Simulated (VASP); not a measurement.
Input of a VASP 6.6.1 run:

The input INCAR:

```
SYSTEM = Cu4SnP10
  PREC = Accurate
  ENCUT = 520
  EDIFF = 1E-6
  ISMEAR = 0
  SIGMA = 0.1
  LREAL = Auto
  LASPH = .TRUE.
  NELM = 100
  ALGO = Fast
  ISIF = 2
  LWAVE = .FALSE.
  LCHARG = .FALSE.
  GGA = PE
  NBANDS = 67
```

KPOINTS

```
Automatic mesh
0
G
  3 3 3
  0 0 0
```

File POSCAR:

```
Cu4SnP10
1.0
    3.6282746800      2.0947854500      5.9098653800
   -3.6282746800      2.0947854500      5.9098653800
    0.0000000000     -4.1895709000      5.9098653800
Cu Sn P
4 1 10
Direct
    0.0006740200      0.0006740200      0.0006740200
    0.8748245800      0.3721709000      0.3721709000
    0.3721709000      0.3721709000      0.8748245800
    0.3721709000      0.8748245800      0.3721709000
    0.4274112300      0.4274112300      0.4274112300
    0.9953649000      0.9953649000      0.5062471000
    0.9953649000      0.5062471000      0.9953649000
    0.8733521100      0.8733521100      0.8733521100
    0.8740365500      0.8740365500      0.3809916700
    0.9888894000      0.5045893200      0.5045893200
    0.5062471000      0.9953649000      0.9953649000
    0.8740365500      0.3809916700      0.8740365500
    0.3809916700      0.8740365500      0.8740365500
    0.5045893200      0.9888894000      0.5045893200
    0.5045893200      0.5045893200      0.9888894000
```

Potentials or basis: VASP PAW PBE potentials, release 64 (Cu, Sn_d, P).

Run with:

```bash
$ cat potpaw_PBE.64/Cu/POTCAR potpaw_PBE.64/Sn_d/POTCAR potpaw_PBE.64/P/POTCAR > POTCAR
$ mpirun -np 1 vasp_std > vasp.out
```

What does it give for the pressure?

2.7 GPa.

Predict the band gap on the k mesh.

0.84 eV, indirect (least direct gap 1.02 eV).

Forces in eV/Å, atoms in the order of the input:
```
Cu   0.000  0.000 -0.038
Cu  -0.076 -0.044 -0.034
Cu   0.000  0.088 -0.034
Cu   0.076 -0.044 -0.034
Sn   0.000  0.000  0.096
P    0.000 -0.008  0.016
P   -0.007  0.004  0.016
P    0.000  0.000 -0.005
P    0.000  0.002  0.004
P    0.066  0.038 -0.003
P    0.007  0.004  0.016
P    0.002 -0.001  0.004
P   -0.002 -0.001  0.004
P   -0.066  0.038 -0.003
P    0.000 -0.076 -0.003
```

Caveat: spin-orbit coupling is left out, which moves the levels of the heavy elements; an odd mesh through Γ misses points on the zone boundary, where band edges often lie.

Run time: the PBE single point behind this (15 atoms in its input) took 4.8 min (wall time) on one MPI rank of Intel Xeon Platinum 8488C (Sapphire Rapids). The host was shared with other jobs, which can slow a run.
